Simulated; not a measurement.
A relaxation computed with an electronic-structure code, from input to last step.

```yaml
crystal:
  lattice:
    - [3.8092771386, 0.0, 0.0]
    - [0.0, 3.8092771386, 0.0]
    - [0.0, 0.0, 5.7942683514]
  atoms:
    - { symbol: Mn, position: [0.0, 0.0, 0.0], spin: 2.14 }
    - { symbol: Mn, position: [0.5, 0.5, 0.0], spin: 2.14 }
    - { symbol: Al, position: [0.5, 0.0, 0.7057863761] }
    - { symbol: Al, position: [0.0, 0.5, 0.2942136239] }
    - { symbol: Ge, position: [0.5, 0.0, 0.2778542873] }
    - { symbol: Ge, position: [0.0, 0.5, 0.7221457127] }
basis:
  ecutwfc: 420
kpoints:
  mp_grid: { grid: [10, 10, 6] }
hamiltonian:
  xc: pbe
scf:
  occupations: { method: gaussian, width: 0.1 }
output:
  forces: true
  stress: true
  eigenvalues: true
  populations: true
magnetization:
  spin_polarized: true
relax:
  adjacent_minimum: "off"
  f_tol: 0.01
  max_steps: 30
  cell: { stress_tol: 0.1, fix: [volume] }
```

```bash
dft run input.yaml --threads 1 --pin off --max-ram 2560MiB --backend cpu --events-out ev --progress --plain --runs-dir out
```

All numbers below come from DFT PBE, scalar-relativistic, plane waves, PAW.

The volume is held at 0.94 times that of the relaxed cell.

Of 4 frames 3 are shown, positions in Å and forces in eV/Å; the SCF threshold varies from step to step. Steps run on the plane waves of an earlier cell, with a Pulay correction in the pressure. The basis is chosen afresh for the last frame, the zero of the energies, and at times for earlier ones too; energy and pressure step there, also at an unchanged geometry.

```xyz
6
Lattice="3.8093 0.0000 0.0000 0.0000 3.8093 0.0000 0.0000 0.0000 5.7943" Properties=species:S:1:pos:R:3:forces:R:3 pbc="T T T" step=1 free_energy_over_end_meV_per_atom=0.06 pressure_GPa=8.67
Mn    0.0000    0.0000    0.0000    0.0000    0.0000    0.0000
Mn    1.9046    1.9046    0.0000    0.0000    0.0000    0.0000
Al    1.9046    0.0000    4.0895    0.0000    0.0000   -0.0302
Al    0.0000    1.9046    1.7048    0.0000    0.0000    0.0302
Ge    1.9046    0.0000    1.6100    0.0000    0.0000    0.0393
Ge    0.0000    1.9046    4.1843    0.0000    0.0000   -0.0393
6
Lattice="3.8075 0.0000 0.0000 0.0000 3.8075 0.0000 0.0000 0.0000 5.7998" Properties=species:S:1:pos:R:3:forces:R:3 pbc="T T T" step=2 free_energy_over_end_meV_per_atom=0.01 pressure_GPa=8.65
Mn    0.0000    0.0000    0.0000    0.0000    0.0000    0.0000
Mn    1.9037    1.9037    0.0000    0.0000    0.0000    0.0000
Al    1.9037    0.0000    4.0917    0.0000    0.0000   -0.0140
Al    0.0000    1.9037    1.7080    0.0000    0.0000    0.0140
Ge    1.9037    0.0000    1.6134    0.0000    0.0000    0.0161
Ge    0.0000    1.9037    4.1863    0.0000    0.0000   -0.0161
6
Lattice="3.8063 0.0000 0.0000 0.0000 3.8063 0.0000 0.0000 0.0000 5.8034" Properties=species:S:1:pos:R:3:forces:R:3 pbc="T T T" step=4 free_energy_over_end_meV_per_atom=0.00 pressure_GPa=8.64
Mn    0.0000    0.0000    0.0000    0.0000    0.0000    0.0000
Mn    1.9031    1.9031    0.0000    0.0000    0.0000    0.0000
Al    1.9031    0.0000    4.0929    0.0000    0.0000    0.0000
Al    0.0000    1.9031    1.7106    0.0000    0.0000    0.0000
Ge    1.9031    0.0000    1.6157    0.0000    0.0000   -0.0001
Ge    0.0000    1.9031    4.1877    0.0000    0.0000    0.0001
```

Only parallel moments were tried here.

The PBE fixed-volume relaxation behind this (6 atoms in its input) took 94 s of wall time on one thread (processor not recorded). The program was a development build.
